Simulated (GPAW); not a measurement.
SiNi3:

```xyz
4
Lattice="3.5420 0.0000 0.0000 0.0000 3.5420 0.0000 0.0000 0.0000 3.5420" Properties=species:S:1:pos:R:3 pbc="T T T"
Ni    1.7710    1.7710    0.0000
Ni    1.7710    0.0000    1.7710
Ni    0.0000    1.7710    1.7710
Si    0.0000    0.0000    0.0000
```

| Property | Result |
| --- | --- |
| Program | GPAW 26.7.0 |
| Task | relaxation of cell and atoms |
| Functional | PBEsol |
| Dispersion | D3(BJ) |
| Potentials or basis | PAW data sets generated in the run's folder for this functional |
| Cutoff | 600 eV |
| Basis | pw |
| k mesh | 6 × 6 × 6 |
| Occupations | fermi-dirac, width 0.05 eV |
| Spin | collinear spin, ferromagnetic start |
| Starting moments | [1.0, 1.0, 1.0, 0.0] μB |

At the start: pressure -18.1 GPa; volume 11.11 Å³/atom.

Question: Where does the relaxation end?

Answer: Over 4 steps the energy falls by 55.5 meV/atom and the volume is 10.21 Å³/atom (-8.1 %); space group Pm-3m (No. 221, to 0.05 Å); moment 0.00 μB per cell.

The path:
```tsv
step	energy change (eV)	largest force (eV/Å)	pressure (GPa)	volume (Å³)
1	0.0000	0.0000	-18.09	44.44
2	-0.0628	0.0000	-15.74	43.84
3	-0.2189	0.0000	2.62	40.42
4	-0.2221	0.0000	-0.26	40.86
```

Final structure:
```xyz
4
Lattice="3.4442 0.0000 0.0000 0.0000 3.4442 0.0000 0.0000 0.0000 3.4442" Properties=species:S:1:pos:R:3 pbc="T T T"
Ni    1.7221    1.7221    0.0000
Ni    1.7221    0.0000    1.7221
Ni    0.0000    1.7221    1.7221
Si    0.0000    0.0000    0.0000
```

Caveat: each step starts from the last one's moments, so a moment once lost doesn't come back; the stock nickel data set gives pressures a few GPa off other programs; the real-space grid changes only in steps as the cell moves; pairwise dispersion overbinds metals, which lowers pressure and volume.

Timing: the PBEsol+D3(BJ) cell relaxation behind this (4 atoms in its input) took 3.3 min of wall time on one thread of Arm Neoverse V1. The host was shared, so the time is rough.
